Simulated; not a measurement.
# LuSe: one contact scaled

An exercise on one series of results from a longer session: the logs are not shown, and one member is left open.

Method: DFT PBE, with the methods named in each step.

2 further runs of the same task are left out: 2 that didn't finish. Runs told in other sessions of the task aren't counted.

## The system as given

It takes space group Fm-3m (No. 225, cubic). Conventional cell: a = 5.576 Å, b = 5.576 Å, c = 5.576 Å, α = 90.00°, β = 90.00°, γ = 90.00°. Around Lu (site symmetry m-3m) lie 6 Se at 2.79 Å. Se (site symmetry m-3m) has 6 Lu at 2.79 Å in its first shell of neighbours.

As a file:

```
Lu Se
1.0
     0.00000    2.78800    2.78800
     2.78800    0.00000    2.78800
     2.78800    2.78800    0.00000
Lu Se
1 1
Direct
  0.00000 0.00000 0.00000
  0.50000 0.50000 0.50000
```

Atoms are numbered in the order of the input: Lu1, Se2.

The first run:

input.yaml reads:

```yaml
crystal:
  lattice:
    - [0.0, 2.788, 2.788]
    - [2.788, 0.0, 2.788]
    - [2.788, 2.788, 0.0]
  atoms:
    - { symbol: Lu, position: [0.0, 0.0, 0.0] }
    - { symbol: Se, position: [0.5, 0.5, 0.5] }
kpoints:
  mp_grid: { grid: [7, 7, 7] }
scf:
  occupations: { method: fermi_dirac, width: 0.03 }
hamiltonian:
  xc: pbe
  pseudopotentials: { kind: all_electron, lapw: { basis_error: 0.001 } }
output:
  forces: true
  stress: true
  eigenvalues: true
  populations: true
```

Run with:

```bash
$ dft run input.yaml --threads 1 --pin off --max-ram 2048MiB --backend cpu --events-out ev --progress --plain --runs-dir out
```

Steps of the session up to this table: The bond as given, LAPW; Shortest bond scaled by 1, crystal datasets; Shortest bond scaled by 0.94, LAPW; Shortest bond scaled by 0.88, LAPW; Shortest bond scaled by 0.88, norm-conserving; Shortest bond scaled by 0.7, LAPW; Shortest bond scaled by 0.58, LAPW; Shortest bond scaled by 0.58, norm-conserving.

One of the session's tables, all rows but one given; the rest of the session is left out.

```
          method  length (Å)  force along the bond (eV/Å)  pressure (GPa)  largest force (eV/Å)
            LAPW       1.617                       66.186          128.63                66.186
            LAPW       1.952                       20.695           48.02                20.695
            LAPW       2.453                            ?               ?                     ?
            LAPW       2.621                        1.309            4.31                 1.309
            LAPW       2.788                        0.000            3.10                 0.000
             PAW       1.617                       65.486          127.38                65.486
             PAW       1.952                       20.804           48.31                20.804
             PAW       2.453                        3.221            8.21                 3.221
             PAW       2.621                        1.309            4.30                 1.309
             PAW       2.788                        0.000            3.09                 0.000
crystal datasets       2.788                        0.000            3.09                 0.000
 norm-conserving       1.617                       65.162          126.38                65.162
 norm-conserving       2.453                        3.208            8.04                 3.208
```

Q: Estimate the row for LAPW, 2.453 from the others.

**Answer.** force along the bond (eV/Å): 3.222; pressure (GPa): 8.22; largest force (eV/Å): 3.222. In the column «force along the bond (eV/Å)» it lies between PAW, 2.453 (3.221) and LAPW, 1.952 (20.695).

Limits of these values: Warnings in the runs' records: gradients without spin orbit, crystal datasets made.

Time and hardware: 13 timed runs behind this (inputs of 2 atoms) took 1.5 s to 2.5 min of wall time each (median 8.3 s), on one thread of Intel Xeon Platinum 8488C (Sapphire Rapids). The hosts were shared, so the times are rough. The program was a development build.
